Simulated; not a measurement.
MnS: the effect of functional

Crystal: MnS.

```
Mn S
1.0
     0.00000    2.48984    2.48984
     2.48984    0.00000    2.48984
     2.48984    2.48984    0.00000
Mn S
1 1
Cartesian
  0.0000 0.0000 0.0000
  3.7348 3.7348 3.7348
```

The cell is a database's computed one.

The cell isn't the ideal one: volume scaled by 1.02.

Alike in all runs:

- Program: an electronic-structure code
- Task: single point
- Potentials or basis: all-electron LAPW, scalar-relativistic
- Cutoff: 338 eV (chosen from the basis error)
- Basis error allowed: 0.001 eV/atom
- k mesh: 9 × 9 × 9
- Occupations: fermi-dirac, width 0.05 eV
- Spin: collinear spin, ferromagnetic start
- Starting moments: [4.0, 0.0] μB

| functional | pressure (GPa) | moment (μB) |
| --- | --- | --- |
| LDA | -9.4 | 0.19 |
| PBEsol | ? | ? |
| r2SCAN | 33.2 | 3.94 |

**Question.** What does the run with functional PBEsol give?

**Answer.** Pressure -5.6 GPa; moment 0.26 μB.

Caveats: the moment fell far below its start of 4 μB, so a state of higher moment may lie lower in energy (some runs); the starting moments weren't kept (some runs); a cell with one magnetic atom can't hold antiferromagnetic order, which such compounds often take (some runs).

Runs at the PBE level aren't shown here.

Wall times with 2 atoms in the input: PBEsol single point, 15 s; LDA single point, 16 s; r2SCAN single point, 26 s. They ran on 2 threads of AMD EPYC 7R43 (Zen 3). Launch command: `dft run input.yaml --threads 2 --pin off --max-ram 6144MiB --backend cpu --events-out ev --progress --plain --runs-dir out`. This isn't a like-for-like benchmark. The hosts were shared with other jobs. The program was a development build.
